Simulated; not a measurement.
## Coordination and 75As quadrupole coupling in Na3Ca3AlAs4

Cell: a COD entry whose atoms were relaxed with PBE, the cell held.

Space group P6_3mc (No. 186); a = 9.3990, c = 7.2100 Å, γ = 120.00°.

| site | Wyckoff | site symmetry | x | y | z |
| --- | --- | --- | --- | --- | --- |
| Na | 6c | .m. | 0.1369 | 0.8631 | 0.1724 |
| Ca | 6c | .m. | 0.5252 | 0.4748 | 0.0005 |
| Al | 2b | 3m. | 0.3333 | 0.6667 | 0.8781 |
| As15 | 6c | .m. | 0.1896 | 0.8104 | 0.7719 |
| As21 | 2b | 3m. | 0.3333 | 0.6667 | 0.2282 |

One atom of each set is listed.

Computed with an electronic-structure code: DFT, PBE, plane waves and PAW, scalar-relativistic, 420 eV cutoff, Γ-centred 4×4×4 k-points, Fermi–Dirac smearing 0.02 eV.

Q(75As) = 311.0 mb.

(1) Order the As environments from the weakest to the strongest quadrupole coupling.
A. As21: 1 Al at 2.52 Å; also 3 Ca at 3.03 Å, 3 Na at 3.22 Å
B. As15: 1 Al at 2.46 Å; also 3 Na at 2.85–3.01 Å, 4 Ca at 3.04–3.26 Å

## Answers

(1) A (14.9 MHz, η = 0.00), B (39.8 MHz, η = 0.51).

An axis of threefold or higher order runs through As21, so V_zz lies along it and η is zero. At As15 V_zz points along its bond to Al (within 4°). Like point charges on the first shell alone (each adding as 1/d³) would give the same order.

The run behind this (22 atoms in its input) took 4.7 min (wall time) on one thread of Intel Xeon Platinum 8259CL (Skylake/Cascade Lake), with a peak memory of 1.4 GiB. Command: `dft run input.yaml --threads 1 --pin off --max-ram 3072MiB --backend cpu --events-out ev --progress --plain --runs-dir out`. The host was shared, so the time is rough. The program was a development build.
